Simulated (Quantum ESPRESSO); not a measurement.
The system is SnS.

```
Sn S
1.0
     2.07400   -5.74000    0.00000
     2.07400    5.74000    0.00000
     0.00000    0.00000    4.17700
Sn S
2 2
Cartesian
  2.0740 4.3624 3.1327
  2.0740 -4.3624 1.0442
  2.0740 1.7335 3.1327
  2.0740 -1.7335 1.0442
```

Measurements of this composition are mostly on another form, of space group No. 62.

```yaml
Program: Quantum ESPRESSO 7.5
Task: phonons
Functional: PW91
Potentials_or_basis: PseudoDojo 0.4.1 SR PBE standard
Cutoff: 980 eV
Density_cutoff: 3918 eV
k_mesh: 2 × 2 × 2, shifted
Occupations: fermi-dirac, width 0.05 eV
Spin: no spin polarisation
Mixing_beta: 0.5
Most_SCF_iterations: 120
SCF_threshold: 8e-10 Ry
```

The atoms were relaxed first, and the response was taken there.

```xyz
4
Lattice="2.0740 -5.7400 0.0000 2.0740 5.7400 0.0000 0.0000 0.0000 4.1770" Properties=species:S:1:pos:R:3 pbc="T T T"
Sn    2.0740    4.2089    3.1327
Sn    2.0740   -4.2089    1.0442
S     2.0740    1.5362    3.1327
S     2.0740   -1.5362    1.0442
```

The first run showed a gap, so the response started from a second, tighter run with fixed occupations.

At Γ the optical frequencies without the macroscopic field are 51 63 82 105 110 128 137 201 247 cm⁻¹, at a pressure of -2.0 GPa.

Problem. How do the modes respond when the cell is scaled evenly, at fixed shape?

Solution. The highest of these modes has a Grüneisen parameter of 0.59. 1 of the listed modes soften on compression, the most with -0.66. Real pressure also changes the shape of this cell, most of all in layered crystals, so these aren't the shifts under hydrostatic load.

Frequencies at 99 % and 101 % of the volume (pressures -1.6 and -2.4 GPa), ions relaxed:
```
mode  99 % (cm⁻¹)  101 % (cm⁻¹)  Grüneisen parameter
   4         51.2          51.0                 0.12
   5         64.9          61.7                 2.54
   6         87.7          76.2                 7.06
   7        110.2         100.8                 4.46
   8        111.0         109.3                 0.74
   9        131.3         123.9                 2.90
  10        142.1         132.5                 3.51
  11        199.5         202.1                -0.66
  12        248.4         245.5                 0.59
```

Modes are matched by their order; those that don't vary smoothly over the three volumes are left out.

Caveat: the k mesh is coarse (spacing up to 0.81 Å⁻¹), so the values aren't converged; the potentials were made for another functional, which shifts forces and pressure.

The PW91 phonon run behind this needed 17 min of wall time on one thread of Arm Neoverse V1. The host was shared with other jobs.
